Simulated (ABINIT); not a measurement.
A run of ABINIT 10.8.3 (patched build):

run.abi

```
# Datasets: one volume each
ndtset 7
getwfk -1
scalecart1 3*0.9795861087
scalecart2 3*0.9864848297
scalecart3 3*0.9932883884
scalecart4 3*1.0000000000
scalecart5 3*1.0066227096
scalecart6 3*1.0131594038
scalecart7 3*1.0196128224

# Pseudopotentials
pp_dirpath "./"
pseudos "Hg.LDA_PW-JTH.xml, Se.LDA_PW-JTH.xml"

# Structure
acell 7.7625067732 7.7625067732 7.7625067732
rprim
     0.0000000000     0.7071067812     0.7071067812
     0.7071067812     0.0000000000     0.7071067812
     0.7071067812     0.7071067812     0.0000000000
ntypat 2
znucl 80 34
natom 2
typat 1 2
xred
     0.0000000000     0.0000000000     0.0000000000
     0.5000000000     0.5000000000     0.5000000000

# Plane-wave basis
ecut 19.0
pawecutdg 38.0

# k points
kptopt 1
ngkpt 8 8 8
nshiftk 1
shiftk 0.0 0.0 0.0

# Exchange and correlation
ixc 7

# Bands and occupations
nband 13
occopt 3
tsmear 0.05 eV

# SCF cycle
nstep 100
tolvrs 1.0e-9

# Output
iomode 3
prtwf 1
prtden 0
prteig 0
prtebands 0
enunit 2
```

Potentials or basis: JTH PAW LDA v2.0.

Launch:

```bash
$ abinit run.abi > log 2>&1
```

Hardware: 1 thread of Arm Neoverse V2 (shared host).

Problem. Estimate the wall time of this run.

Solution. Wall time 100 s on 1 thread of Arm Neoverse V2 (shared host), peak memory 0.14 GiB. Counts: scf iterations 97, mpi ranks 1, k points 29, bands 13, plane waves 1249.
